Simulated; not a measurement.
**Coordination and ¹³³Cs quadrupole coupling in Cs₂MgCl₄**

Cell: a Materials Project structure (computed, not necessarily an observed phase), taken as it stands.

```cif
data_Cs2MgCl4
_symmetry_space_group_name_H-M 'Pnma'
_symmetry_Int_Tables_number 62
_cell_length_a 9.8340
_cell_length_b 7.4736
_cell_length_c 13.3211
_cell_angle_alpha 90.000
_cell_angle_beta 90.000
_cell_angle_gamma 90.000
loop_
_atom_site_label
_atom_site_type_symbol
_atom_site_symmetry_multiplicity
_atom_site_Wyckoff_symbol
_atom_site_fract_x
_atom_site_fract_y
_atom_site_fract_z
Cs1 Cs 4 c 0.8662 0.7500 0.9142
Cs4 Cs 4 c 0.5188 0.7500 0.1792
Mg Mg 4 c 0.7290 0.2500 0.0771
Cl13 Cl 8 d 0.3224 0.9982 0.3479
Cl14 Cl 4 c 0.9934 0.2500 0.4101
Cl17 Cl 4 c 0.3142 0.2500 0.5865
```

One atom of each set is listed.

All values are calculated (DFT, PBE, plane waves and PAW, scalar-relativistic, 420 eV cutoff, Γ-centred 3×4×2 k-points, Fermi–Dirac smearing 0.02 eV), not measured.

Q(¹³³Cs) = -3.430 mb.

Task: Order the Cs environments from the weakest to the strongest quadrupole coupling.
A. Cs1: 11 Cl at 3.54–4.53 Å; also 4 Mg at 3.98–4.59 Å, 3 Cs at 4.91–5.00 Å
B. Cs4: 9 Cl at 3.50–3.93 Å

Result: A (0.178 MHz, η = 0.22), B (0.310 MHz, η = 0.93).

Like point charges on the first shell alone (each adding as 1/d³) would give the same order.

Without spin–orbit coupling (the program notes it for Cs) the gradients can shift by some per cent, and by up to a factor of two, as the program warns.

Timing: the run behind this (28 atoms in its input) needed 81 s of wall time on one thread of Intel Xeon 6975P-C (Granite Rapids). The command was `dft run input.yaml --threads 1 --pin off --max-ram 3072MiB --backend cpu --events-out ev --progress --plain --runs-dir out`. The host was shared, so the time is rough. The program was a development build.
